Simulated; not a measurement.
## ²⁵Mg NMR of the central transition in MgB2H8

Cell: a computed structure from the Materials Project (it need not be an observed phase), taken as it stands.

```cif
data_MgB2H8
_symmetry_space_group_name_H-M 'I-4m2'
_symmetry_Int_Tables_number 119
_cell_length_a 8.2433
_cell_length_b 8.2433
_cell_length_c 10.0553
_cell_angle_alpha 90.000
_cell_angle_beta 90.000
_cell_angle_gamma 90.000
loop_
_atom_site_label
_atom_site_type_symbol
_atom_site_symmetry_multiplicity
_atom_site_Wyckoff_symbol
_atom_site_fract_x
_atom_site_fract_y
_atom_site_fract_z
Mg1 Mg 2 d 0.5000 0.0000 0.2500
Mg2 Mg 2 a 0.0000 0.0000 0.0000
B B 8 i 0.5000 0.2694 0.3495
H7 H 8 i 0.5000 0.2513 0.2286
H11 H 8 i 0.5000 0.8572 0.4150
H15 H 16 j 0.1255 0.8415 0.8767
```

One atom of each set is listed; the run and its k-mesh use a cell of 22 atoms with edges of 7.70, 7.70, 7.70 Å.

Level of theory: DFT, PBE, plane waves and PAW, scalar-relativistic, 420 eV cutoff, Γ-centred 5×5×5 k-points, Fermi–Dirac smearing 0.02 eV.

²⁵Mg has I = 5/2 and Q = 199.4 mb (Pyykkö 2018); at 7.05 T its Larmor frequency is ν₀ = 18.4 MHz. Only the quadrupole interaction is simulated: positions count from each site's isotropic chemical shift, and shift anisotropy, dipolar and J coupling are left out.

**Question.** Simulate the second-order pattern (static powder, Gaussian broadening 0.5 kHz) of site Mg1 (8 H at 2.03–2.08 Å).

**Answer.** The calculation gives C_Q = 2.72 MHz and η = 0.00, so ν_Q = 0.408 MHz and the centre of gravity lies at -131 ppm (-2.41 kHz).

(offset (kHz), height): (-8.74, 2), (-8.13, 83), (-7.52, 100), (-6.92, 63), (-6.31, 51), (-5.70, 44), (-5.10, 40), (-4.49, 38), (-3.88, 36), (-3.28, 35), (-2.67, 33), (-2.06, 33), (-1.45, 32), (-0.85, 32), (-0.24, 31), (0.37, 26), (0.97, 27), (1.58, 29), (2.19, 31), (2.79, 36), (3.40, 44), (4.01, 71), (4.61, 59), (5.22, 1)

An axis of threefold or higher order runs through Mg1, so V_zz lies along it and η is zero.

The run took 34 s of wall time (34 s of CPU time) and 0.58 GiB at its peak, on 1 thread of Arm Neoverse V2 (aarch64; 8 cores open to the job, memory cap 2.5 GiB, no GPU), a shared host with a load of 0.9 a core.
